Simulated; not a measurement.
# Nb2N: trial inputs, part 2 of 2

The task: vary one input for Nb2N at random, run each variation, and where one fails, undo its changes one group at a time.

DFT PBE, scalar-relativistic, plane waves, PAW for the reference; the trials change it, as their inputs show. The steps go on from the part before.

These settings were drawn at random to show what each does; none of the numbers is a converged property of the crystal.

The input of step 3, to which the differences refer:

```yaml
crystal:
  lattice:
    - [3.1574200603, 0.0, 0.0]
    - [-1.5787100301, 2.7344059826, 0.0]
    - [0.0, 0.0, 4.856693]
  atoms:
    - { symbol: Nb, position: [0.66666667, 0.33333333, 0.25242] }
    - { symbol: Nb, position: [0.33333333, 0.66666667, 0.74758] }
    - { symbol: "N", position: [0.0, 0.0, 0.5] }
basis:
  ecutwfc: 420
kpoints:
  mp_grid: { grid: [9, 9, 6] }
hamiltonian:
  xc: pbe
scf:
  occupations: { method: gaussian, width: 0.1 }
output:
  forces: true
  stress: true
  eigenvalues: true
```

**10. Trial 5**

The input, input.yaml:

```yaml
crystal:
  lattice:
    - [3.4102735153, 0.0, 0.0]
    - [-1.7051367576, 2.9533834981, 0.0]
    - [0.0, 0.0, 5.2456281374]
  atoms:
    - { symbol: Nb, position: [0.6666666667, 0.3333333333, 0.25242] }
    - { symbol: Nb, position: [0.3333333333, 0.6666666667, 0.74758] }
    - { symbol: "N", position: [0.0, 0.0, 0.5] }
basis:
  ecutwfc: 420
kpoints:
  mp_grid: { grid: [6, 6, 2] }
hamiltonian:
  xc: pbe
  dispersion: d4
scf:
  occupations: { method: gaussian, width: 0.1 }
  mixing: { beta: 0.14, preconditioner: ldos, globalisation: backtrack }
  initial_density: { chi_scale: 0, normalization: atom }
  convergence: { dr2_threshold: "1e-12 eV" }
  max_iter: 96
output:
  forces: true
  stress: true
  eigenvalues: true
```

On the command line:

```
$ dft run input.yaml --threads 1 --pin off --max-ram 1331MiB --backend cpu --events-out ev --progress --plain --runs-dir out
```

Output (excerpt; [...] marks lines left out):

```text
[...]
SCF converged after 19 iterations
Stability not checked: this state was not tested for a lower state beside it, because the mixer in use, unlike msr1, does not test its closes by its own steps (another_mixer; see scf.mixing.algorithm and scf.lower_state_search)
Free energy (F): -9490.176697 eV
[...]
E sigma→0 (E₀):  -9490.173316 eV
Entropy (-TS):   -0.006762 eV (-2.254 meV/atom)
Fermi energy:    13.667190 eV
[...]
--- Forces (eV/Å), atoms counted from 1 ---
  atom   1  Nb     0.00000000    -0.00000000     1.32455428
  atom   2  Nb    -0.00000000     0.00000000    -1.32455428
  atom   3  N      0.00000000     0.00000000     0.00000000
[...]
--- Stress (GPa, compression-positive) ---
      -38.441265       0.000000      -0.000000
        0.000000     -38.441265       0.000000
       -0.000000       0.000000     -38.672805
  P = ⅓ Tr σ = -38.5184 GPa (-385.184 kbar)
--- Band table (eV; the first three rows and the last of 14) ---
  k-point 0: bands = ["-42.3000", "-42.2411", "-18.4876", "-18.1812", "-18.1812", "-18.1129", "-18.1129", "-18.0122", "-1.6351", "7.6976", "9.0493", "9.0493", "10.3275", "13.3107", "13.3716", "13.3716", "13.6279", "13.6279", "14.1682", "14.4376"]
[...]
```

It took 2.2 s on 1 thread of an x86-64 CPU, shared host; peak memory 0.38 GiB.


**11. Trial 6**

The input, input.yaml:

```yaml
crystal:
  lattice:
    - [3.1574200603, 0.0, 0.0]
    - [-1.5787100301, 2.7344059826, 0.0]
    - [0.0, 0.0, 4.856693]
  atoms:
    - { symbol: Nb, position: [0.6666666667, 0.3333333333, 0.25242] }
    - { symbol: Nb, position: [0.3333333333, 0.6666666667, 0.74758] }
    - { symbol: "N", position: [0.0, 0.0, 0.5] }
basis:
  ecutwfc: 0
kpoints:
  mp_grid: { grid: [9, 9, 6] }
hamiltonian:
  xc: pbe
scf:
  occupations: { method: gaussian, width: 0.1 }
  max_iter: 79
output:
  forces: true
  stress: true
  eigenvalues: true
```

On the command line:

```
$ dft run input.yaml --threads 1 --pin off --max-ram 1331MiB --backend cpu --events-out ev --progress --plain --runs-dir out
```

Output:

```text
Error: invalid value for `basis.ecutwfc`: must be finite and > 0; got 0 eV
```

Wall time 0.07 s (1 thread, shared host); peak memory 0.11 GiB.

The program refuses the input.

With the wavefunction cutoff set back no drawn change is left, and the reference run shows that this converges.

**12. Trial 7**

The input, input.yaml:

```yaml
crystal:
  lattice:
    - [3.1574200603, 0.0, 0.0]
    - [-1.5787100301, 2.7344059826, 0.0]
    - [0.0, 0.0, 4.856693]
  atoms:
    - { symbol: Nb, position: [1.3976666667, 1.2333333333, 1.12542] }
    - { symbol: Nb, position: [1.0643333333, 1.5666666667, 1.62058] }
    - { symbol: "N", position: [0.731, 0.9, 1.373] }
total_charge: 0.5
basis:
  ecutwfc: 390
kpoints:
  mp_grid: { grid: [1, 10, 5] }
hamiltonian:
  xc: pbesol
scf:
  occupations: { method: gaussian, width: 0.1 }
  n_extra_bands: 0
  max_iter: 300
output:
  forces: true
  stress: true
  eigenvalues: true
```

On the command line:

```
$ dft run input.yaml --threads 1 --pin off --max-ram 1331MiB --backend cpu --events-out ev --progress --plain --runs-dir out
```

Output:

```text
Error: inconsistent input (scf.n_extra_bands, scf.occupations.method): n_bands = 16 leaves no empty band above the 16 bands per channel that the deck's 30.5 electrons occupy, and the occupations search for the Fermi level (a smearing at a finite width, or tetrahedra): a level found among occupied bands alone can fill a metal as an insulator; raise scf.n_extra_bands until at least 17 bands are solved (omitted, it auto-derives to 20) (see scf.n_extra_bands in the input reference)
```

Wall time 0.14 s (1 thread, shared host); peak memory 0.12 GiB.

The program refuses the input.

**13. Trial 7, with the band count set back**

input.yaml: that of step 12 with these lines changed.

```diff
@@ -18,3 +18,2 @@
   occupations: { method: gaussian, width: 0.1 }
-  n_extra_bands: 0
   max_iter: 300
```

On the command line:

```
$ dft run input.yaml --threads 1 --pin off --max-ram 1331MiB --backend cpu --events-out ev --progress --plain --runs-dir out
```

Output (excerpt; [...] marks lines left out):

```text
Warning: basis.ecutwfc = 390 eV is below the records' recommended 420 eV, and the density's cutoff is lower with it unless basis.ecutrho_ratio is high enough to keep the records' density cutoff: compare with a run at a higher cutoff
Warning: crystal.symmetry: narrowed to the stabiliser of the k-point mesh — unitary ops 12 → 4; excluded 8 operations that carry a point of the 1×10×5 mesh (shift [0, 0, 0]) off the mesh (the run samples exactly the mesh kpoints.mp_grid names, as under crystal.symmetry.detect: false, and [...]
Warning: RAYON_NUM_THREADS=1 ignored (pool sized by the plan → 1); use --threads N
[...]
Pseudopotentials: kind: paw
Pseudopotential: Nb, paw, valence charge 13, recommended cutoff 420 eV (normal), Nb.paw
Pseudopotential: N, paw, valence charge 5, recommended cutoff 420 eV (normal), N.paw
Functional definition: PBEsol
[...]
Crystal: 3 atoms, lattice volume = 41.931 Å³
Basis set: ecut = 390 eV, 735 PW (Γ), exchange–correlation on 48×48×64 points (8 copies of the dense FFT grid, shifted against one another)
Bands: 20, of which v1, the nominal top of the filled ones, is band 15 counted from 1 (14 counted from 0)
Symmetry: 4 space group operations
k-points: 26 of 50
[...]
SCF iter   1: F=—  HF=-9380.265038 eV  |F-HF|=—  |Δ(HF+E_count)|=         —  Δρ=5.22e-2  dr2=6.58e-1  ethr=1.77e-3  ⟨swp⟩=5.1  Hψ=2333  notcnv=0
[...]
SCF iter   7: F=-9380.075182 eV  HF=-9380.075182 eV  |F-HF|=2.07e-8  |Δ(HF+E_count)|=   1.76e-7  Δρ=1.91e-5  dr2=9.76e-8  ethr=3.28e-10  ⟨swp⟩=5.0  Hψ=2411  notcnv=0
[...]
SCF converged after 7 iterations
Free energy (F): -9380.075182 eV
[...]
E sigma→0 (E₀):  -9380.072522 eV
Entropy (-TS):   -0.005321 eV (-1.774 meV/atom)
Fermi energy:    17.320600 eV
[...]
--- Forces (eV/Å), atoms counted from 1 ---
  atom   1  Nb    -0.00000000    -2.63256518     3.22874931
  atom   2  Nb     0.00000000     2.63256518    -3.22874931
  atom   3  N     -0.00000000     0.00000000     0.00000000
[...]
--- Stress (GPa, compression-positive) ---
       15.894337      -0.000000       0.000000
       -0.000000       5.875275      10.424026
        0.000000      10.424030      -1.786114
  P = ⅓ Tr σ = 6.6612 GPa (66.612 kbar)
--- Band table (eV; the first three rows and the last of 26) ---
  k-point 0: bands = ["-37.7802", "-37.6133", "-14.3984", "-13.6022", "-13.5768", "-13.4612", "-13.4557", "-13.2934", "1.6449", "10.6101", "12.0605", "12.0753", "14.6137", "17.3391", "17.4014", "17.5409", "17.8091", "17.8126", "18.4780", "18.9179"]
[...]
```

It took 1.7 s on 1 thread of an x86-64 CPU, shared host; peak memory 0.43 GiB.

The run converges in 7 SCF iterations on 26 irreducible k-points: pressure 6.66 GPa (with the neutralising background of the charged cell), largest force 4.166 eV/Å, no gap on the mesh. It warns that the cutoff lies under the recommended one; that the mesh lowers the symmetry.

**14. The trials side by side**

What follows sums up all 2 parts.

```
trial                                                                                                                                                  keys drawn  first outcome                 set back  last run, energy against the reference (per atom)  its CPU time
    1                                                                                                                              the structure, the occupations      converged                     none                                           1.22 meV         2.2 s
    2                                                                                                                                 the structure, the k-points        refused             the k-points                                           0.00 meV         2.2 s
    3  the dispersion correction, the wavefunction cutoff, the k-points, the occupations, the spin settings, the task, the functional, the grid and accuracy keys        refused        the spin settings                                                n/a         3.6 s
    4                                                                                                                           the band count, the symmetry keys      converged                     none                                           0.00 meV           2 s
    5                                                                          the structure, the dispersion correction, the SCF limits, the k-points, the mixing      converged                     none                                                n/a         1.9 s
    6                                                                                                                                     the wavefunction cutoff        refused  the wavefunction cutoff                                                n/a        0.06 s
    7                                            the band count, the structure, the charge, the wavefunction cutoff, the SCF limits, the k-points, the functional        refused           the band count                                                n/a         1.6 s
```

Of the 7 drawn inputs in this table 3 converged at once. Energies (at zero smearing) are compared only where functional, U, dispersion, potentials, charge, fields and number of atoms are the reference's. These settings were drawn at random to show what each does; none of the numbers is a converged property of the crystal.
